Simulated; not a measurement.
**YbAl3 under changes of volume**

One of the cells (19.767 Å³/atom); the others are scaled copies at fixed shape and fractional positions:

```
Yb Al
1.0
     4.29210    0.00000    0.00000
     0.00000    4.29210    0.00000
     0.00000    0.00000    4.29210
Yb Al
1 3
Direct
  0.00000 0.00000 0.00000
  0.50000 0.00000 0.50000
  0.50000 0.50000 0.00000
  0.00000 0.50000 0.50000
```

The cell comes from a database or a generator and needn't be the stable form of this composition.

- Program: an electronic-structure code
- Functional: PBEsol
- Potentials or basis: built-in PAW
- Cutoff: 420 eV (not typed: the program's choice for these potentials)
- k mesh: 5 × 5 × 5
- Occupations: fermi-dirac, width 0.05 eV
- Spin: collinear spin, ferromagnetic start
- Starting moments: [1.0, 0.0, 0.0, 0.0] μB

| volume (Å³/atom) | energy over the lowest point (meV/atom) | pressure (GPa) |
| --- | --- | --- |
| 18.581 | 0.00 | -1.2 |
| 18.977 | 4.77 | -2.6 |
| 19.372 | 12.82 | -3.9 |
| 19.767 | ? | ? |
| 20.163 | 37.34 | -6.0 |
| 20.558 | 53.17 | -6.8 |
| 20.953 | 71.02 | -7.6 |

Question: What does the run at 19.767 Å³/atom give?

Answer: Energy over the lowest point 23.78 meV/atom; pressure -5.0 GPa.

Worked out: A Birch-Murnaghan fit of order 3 (a polynomial in V^(-2/3)) to the other rows has its minimum at 18.28 Å³/atom, just outside them, with B0 = V·E''(V) = 76 GPa and B' = 4.6. It gives 23.77 meV/atom at 19.767 Å³/atom, against the run's 23.78, and -dE/dV = -5.0 GPa, against -5.0.

Energies are extrapolated to zero smearing.

Caveats: without U or exact exchange the f levels are misplaced, which can close gaps and shift moments and volumes; the PAW data sets come from PBE, with cores solved anew for the run's functional, which leaves a small shift of forces and pressure; the starting moments weren't kept.

Timing: 7 timed runs behind this (PBEsol single point; inputs of 4 atoms) took 2.6 to 4.2 s of wall time each (median 3.2 s), on one thread of Intel Xeon at 2.3 GHz. Launch command: `dft run input.yaml --threads 1 --pin off --max-ram 3584MiB --backend cpu --events-out ev --progress --plain --runs-dir out`. The hosts were shared with other jobs. The program was a development build.
